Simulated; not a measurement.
Input and command of a calculation (plane waves; scalar-relativistic PAW potentials unless the input names others):

```yaml
crystal:
  lattice:
    - [0.0, 3.3414480392, 3.3414480392]
    - [3.3414480392, 0.0, 3.3414480392]
    - [3.3414480392, 3.3414480392, 0.0]
  atoms:
    - { symbol: Cd, position: [0.0, 0.0, 0.0] }
    - { symbol: Te, position: [0.25, 0.25, 0.25] }
basis:
  ecutwfc: 420
kpoints:
  mp_grid: { grid: [10, 10, 10] }
hamiltonian:
  xc: pbe
  hubbard: { sites: [{ species: Cd, l: p, u_eff: -5.0 }] }
scf:
  occupations: { method: gaussian, width: 0.02 }
  max_iter: 60
output:
  forces: true
  eigenvalues: true
  stress: true
```

```bash
dft run input.yaml --threads 1 --pin off --max-ram 2560MiB --backend cpu --events-out ev --progress --plain --runs-dir out
```

Abridged log:
```
Cd: projections on atomic orbitals take those of the free atom [Ar 3d10] 4s2 4p6 4d10 5s2, of charge +0.00 (hamiltonian.pseudopotentials.projection_atoms); the dataset's partial waves leave at most 1.3e-5 of an orbital's norm unspanned inside its sphere
Cd: the file doesn't list 5p, so it is added from the neutral free atom; the dataset's partial waves leave at most 1.3e-2 of an orbital's norm unspanned inside its sphere
Te: projections on atomic orbitals take those of the free atom [Kr] 4d10 5s2 5p4, of charge +0.00 (hamiltonian.pseudopotentials.projection_atoms); the dataset's partial waves leave at most 7.8e-6 of an orbital's norm unspanned inside its sphere
Pseudopotentials: kind: paw
Pseudopotential: Cd, paw, valence charge 20, recommended cutoff 420 eV (normal)
Pseudopotential: Te, paw, valence charge 16, recommended cutoff 420 eV (normal)
Functional definition: PBE
Crystal: 2 atoms, lattice volume = 74.616 Å³
Basis set: ecut = 420 eV, 1459 PW (Γ), exchange–correlation on 64×64×64 points (8 copies of the dense FFT grid, shifted against one another)
Bands: 22, of which v1, the nominal top of the filled ones, is band 18 counted from 1 (17 counted from 0)
Symmetry: 24 space group operations
Space group: F-43m (ITA 216), of the structure as read, at distance tolerance 4.2e-5 Å
k-points: 47 of 1000 (time reversal used)
Initial density: superposition of atomic densities (chi_scale 0.1, normalization cell, long waves kept (reshape's long-wave potential 0.00 eV rms))
Initial wavefunctions: pseudopotential atomic-orbital guess
Functional: x = pbe(κ = 0.804, μ = 0.21951497), c = pbe(β = 0.06672455)
SCF iter   1: F=—  HF=-15239.324472 eV  |F-HF|=—  |Δ(HF+E_count)|=         —  Δρ=2.88e-2  dr2=9.91e-1  ethr=2.72e-3  ⟨swp⟩=1.0  Hψ=6286  notcnv=0
SCF iter   2: F=—  HF=-15238.206550 eV  |F-HF|=—  |Δ(HF+E_count)|=    1.12e0  Δρ=1.46e-2  dr2=3.45e-1  ethr=2.72e-3  ⟨swp⟩=3.2  Hψ=2123  notcnv=0
SCF iter   3: F=—  HF=-15238.018603 eV  |F-HF|=—  |Δ(HF+E_count)|=   1.88e-1  Δρ=6.59e-3  dr2=2.25e-2  ethr=9.57e-4  ⟨swp⟩=3.3  Hψ=2187  notcnv=0
SCF iter   4: F=—  HF=-15237.982491 eV  |F-HF|=—  |Δ(HF+E_count)|=   3.61e-2  Δρ=3.22e-3  dr2=6.18e-3  ethr=6.26e-5  ⟨swp⟩=3.0  Hψ=2547  notcnv=0
SCF iter   5: F=—  HF=-15237.972322 eV  |F-HF|=—  |Δ(HF+E_count)|=   1.02e-2  Δρ=7.60e-4  dr2=2.89e-4  ethr=1.72e-5  ⟨swp⟩=2.0  Hψ=1600  notcnv=0
SCF iter   6: F=—  HF=-15237.971876 eV  |F-HF|=—  |Δ(HF+E_count)|=   4.46e-4  Δρ=1.16e-4  dr2=8.04e-6  ethr=8.03e-7  ⟨swp⟩=2.3  Hψ=1636  notcnv=0
SCF iter   7: F=—  HF=-15237.971889 eV  |F-HF|=—  |Δ(HF+E_count)|=   1.38e-5  Δρ=1.52e-5  dr2=2.28e-7  ethr=2.23e-8  ⟨swp⟩=2.0  Hψ=1461  notcnv=0
SCF iter   8: F=-15237.971890 eV  HF=-15237.971890 eV  |F-HF|=2.80e-9  |Δ(HF+E_count)|=   2.02e-7  Δρ=1.74e-6  dr2=1.45e-9  ethr=2.78e-10  ⟨swp⟩=6.9  Hψ=4613  notcnv=0
SCF 1 converged in 8 iterations: F = -15237.971890 eV  dr2 = 1.45e-9
SCF converged after 8 iterations
Free energy (F): -15237.971890 eV
Harris-Foulkes:  -15237.971890 eV  (|F-HF|=2.80e-9)
Internal energy: -15237.971890 eV  (E = F + TS)
E sigma→0 (E₀):  -15237.971890 eV
Fermi energy:    6.281564 eV
--- Forces (eV/Å), atoms counted from 1 ---
  atom   1  Cd     0.00000000     0.00000000     0.00000000
  atom   2  Te     0.00000000     0.00000000     0.00000000
--- Stress (GPa, compression-positive) ---
       -2.910552       0.000000       0.000000
        0.000000      -2.910552       0.000000
        0.000000       0.000000      -2.910552
  P = ⅓ Tr σ = -2.9106 GPa (-29.106 kbar)
Occupation matrices written to <dir>
```

Task: What should be changed?

Result: The fault is an enormous or negative U (hamiltonian.hubbard: not typed → {"sites": [{"species": "Cd", "l": "p", "u_eff": -5.0}]}, the first being the value of the sound run). Setting it back cures it. The run converged all the same, with an energy at zero smearing 1.3 eV/atom below the reference's (the Hamiltonian itself differs), pressure -2.91 GPa, largest force 0.000 eV/Å, gap on the mesh 0.72 eV, so convergence alone doesn't show that an input is right. A reference run from the same start on usual settings converged with pressure -0.96 GPa, largest force 0.000 eV/Å, gap on the mesh 0.50 eV.

The run took 15 s on 1 thread of Intel(R) Xeon(R) Platinum 8175M CPU @ 2.50GHz (Skylake/Cascade Lake), with other jobs on the host, peak memory 0.54 GiB.